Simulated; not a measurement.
# Notes on a calculation: ScAs in the rocksalt structure

**What was measured.** A cell as deposited of cubic ScAs (space group Fm-3m), temperature not stated, from the Crystallography Open Database (1977), has a = 5.464 Å and 20.39 Å³/atom.

Method: PBE, scalar-relativistic; no spin polarisation; PAW, 420 eV, 10×10×10 k-mesh, Gaussian smearing of 0.05 eV. The datasets are the program's generated set soft_2.

The start was a prototype's sites filled with these elements; the Crystallography Open Database holds the compound in this structure.

The start, 2 % over the database's volume:

```
Sc As
1.0
     0.00000    2.75262    2.75262
     2.75262    0.00000    2.75262
     2.75262    2.75262    0.00000
Sc As
1 1
Direct
  0.50000 0.50000 0.50000
  0.00000 0.00000 0.00000
```

The steps in volume:

```
run  level    k-mesh        kind  V (Å³/atom)  P (GPa)  E − E(final) (meV/atom)  gap on the mesh (eV)
  1    PBE  10×10×10  fixed cell        20.86     -1.0                      0.7                 metal
  2    PBE  10×10×10  fixed cell        20.72     -0.4                      0.1                 metal
  3    PBE  10×10×10  fixed cell        20.61      0.0                      0.0                 metal
```

Cell and atoms are those of this level's equilibrium.

The final structure (symmetry read at 0.01 Å). Symmetry: Fm-3m, No. 225, cubic system. The conventional cell has a = 5.484 Å, b = 5.484 Å, c = 5.484 Å, α = 90.00°, β = 90.00°, γ = 90.00°. Sc (site symmetry m-3m) is surrounded by 6 As at 2.74 Å. As (site symmetry m-3m) is surrounded by 6 Sc at 2.74 Å. (Neighbours are counted to 15 % beyond the shortest distance.)

```csv
atom,site,symmetry,x,y,z
Sc,4b,m-3m,0.5000,0.0000,0.0000
As,4a,m-3m,0.0000,0.0000,0.0000
```

At the final geometry the gap, band path included, is zero (metallic). The equation of state gives B0 = 85 GPa and B0′ = 3.8. Against the elements' standard states, run alike and uncorrected, the formation energy is -1.38 eV/atom. 

**Why it comes out so.**

Formal charges Sc³⁺, As³⁻ balance and leave closed shells on every ion, yet the run finds no gap: the anions' valence bands overlap the cations' empty bands by 1.4 eV on the mesh. A better functional would shrink the overlap, but with one this large it would likely leave a semimetal or metal.

Bader charges against formal ones: Sc +1.58 (+3), As −1.58 (−3). The cations give up 53 % of the formal charge; Bader charges stay under formal ones because the anions' density reaches into the cations' basins, the more so the higher the formal charge and the softer the anion.

**Comparison.** The computed cell (5.484 Å, 20.61 Å³/atom) differs from the database's by +1.1 % in volume, about +0.4 % in length. PBE usually overestimates volumes by a few per cent.

Time and hardware: 11 of the runs behind this (PBE single point; inputs of 2 atoms) took 1 to 9.1 s of wall time each (median 1.1 s), on 2 threads of Arm Neoverse V1. Launch command: `dft run input.yaml --threads 2 --pin off --max-ram 2662MiB --backend cpu --events-out ev --progress --plain --runs-dir out`. The hosts were shared, and the program was a development build.
